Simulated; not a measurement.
**Mg3ZnO4: the band gap up the ladder of functionals**

The task here is to estimate one member of a computed series from the others.

The runs shown are made with an electronic-structure code. PAW datasets, plane waves. The values are computed, spin-unpolarised, and not measurements.

**The system as given**

The cell was relaxed beforehand with r2SCAN.

It is trigonal, R-3m (No. 166); a = 2.986 Å, c = 29.206 Å in the conventional setting, 9.40 Å³ an atom. Near Mg stand 6 O at 2.09–2.11 Å; near Mg stand 6 O at 2.11 Å; near Zn stand 6 O at 2.13 Å; near O stand 6 Mg at 2.11 Å; near O stand 3 Mg at 2.09 Å and 3 Zn at 2.13 Å.

As a file:

```xyz
8
Lattice="1.4932 0.8621 9.7354 -1.4932 0.8621 9.7354 0.0000 -1.7242 9.7354" Properties=species:S:1:pos:R:3 pbc="T T T"
Mg    0.0000    0.0000   21.9138
Mg    0.0000    0.0000   14.6031
Mg    0.0000    0.0000    7.2924
Zn    0.0000    0.0000    0.0000
O     0.0000    0.0000   25.5502
O     0.0000    0.0000   18.2147
O     0.0000    0.0000   10.9916
O     0.0000    0.0000    3.6560
```

Set-up of the first run:

The input, input.yaml:

```yaml
crystal:
  lattice:
    - [1.4932351787, 0.8621197324, 9.7354106697]
    - [-1.4932351787, 0.8621197324, 9.7354106697]
    - [0.0, -1.7242394647, 9.7354106697]
  atoms:
    - { symbol: Mg, position: [0.7503125153, 0.7503125153, 0.7503125153] }
    - { symbol: Mg, position: [0.5, 0.5, 0.5] }
    - { symbol: Mg, position: [0.2496874847, 0.2496874847, 0.2496874847] }
    - { symbol: Zn, position: [0.0, 0.0, 0.0] }
    - { symbol: O, position: [0.8748201261, 0.8748201261, 0.8748201261] }
    - { symbol: O, position: [0.6236563481, 0.6236563481, 0.6236563481] }
    - { symbol: O, position: [0.3763436519, 0.3763436519, 0.3763436519] }
    - { symbol: O, position: [0.1251798739, 0.1251798739, 0.1251798739] }
kpoints:
  mp_grid: { grid: [10, 10, 10] }
  band_path:
    path:
      - [[0.0, 0.0, 0.0], [0.5, 0.5, 0.5], [0.8281053359742, 0.1718946640258, 0.5]]
      - [[0.5, -0.1718946640258, 0.1718946640258], [0.5, -2.586994328979e-17, 8.014854609232e-17], [0.0, 0.0, 0.0], [0.3359473320129, -0.3359473320129, -9.797466512734e-18]]
      - [[0.6640526679871, 1.893910634182e-17, 0.3359473320129], [0.5, 1.893910634182e-17, 0.5], [0.0, 0.0, 0.0]]
    npoints: 10
hamiltonian:
  xc: pbe
scf:
  occupations: { method: fermi_dirac, width: 0.02 }
  n_extra_bands: 6
output:
  forces: true
  stress: true
  eigenvalues: true
```

Run with:

```
$ dft run input.yaml --threads 4 --pin off --max-ram 6451MiB --backend cpu --events-out ev --progress --plain --runs-dir out
```

Steps of the session up to this table: PBE band path; r2SCAN at the same geometry; HSE06 at the same geometry; PBE0 at the same geometry.

One of the session's tables, all rows but one given; the rest of the session is left out.

| level | gap (eV) |
| --- | --- |
| PBE | ? |
| r2SCAN | 4.12 |
| HSE06 | 5.19 |
| PBE0 | 5.93 |

**Question.** Estimate the row for PBE.

**Answer.** gap (eV): 3.39. In the column «gap (eV)» it is the lowest.

Meshes: PBE 10×10×10, r2SCAN 10×10×10, HSE06 6×6×6, PBE0 6×6×6

What this shows: PBE gives the least gap, 3.39 eV, and PBE0 the largest, 5.93 eV. Against HSE06, PBE is short by 1.80 eV, at 65 % of it, and r2SCAN 79 %. PBE0 lies 0.73 eV above HSE06, which differs from it by screening the long-range exchange.

Limits of these values: Warnings in the runs' records: stress exchange threshold loose, stress scf threshold loose.

Wall-clock times with 8 atoms in the input: PBE band structure, 7.5 s; r2SCAN single point, 13 s; HSE06 single point, 2.8 min; PBE0 single point, 2.8 min. They ran on 4 threads of Arm Neoverse V2. The times give a sense of scale, and aren't a controlled comparison. The hosts were shared, so the times are rough. The program was a development build.
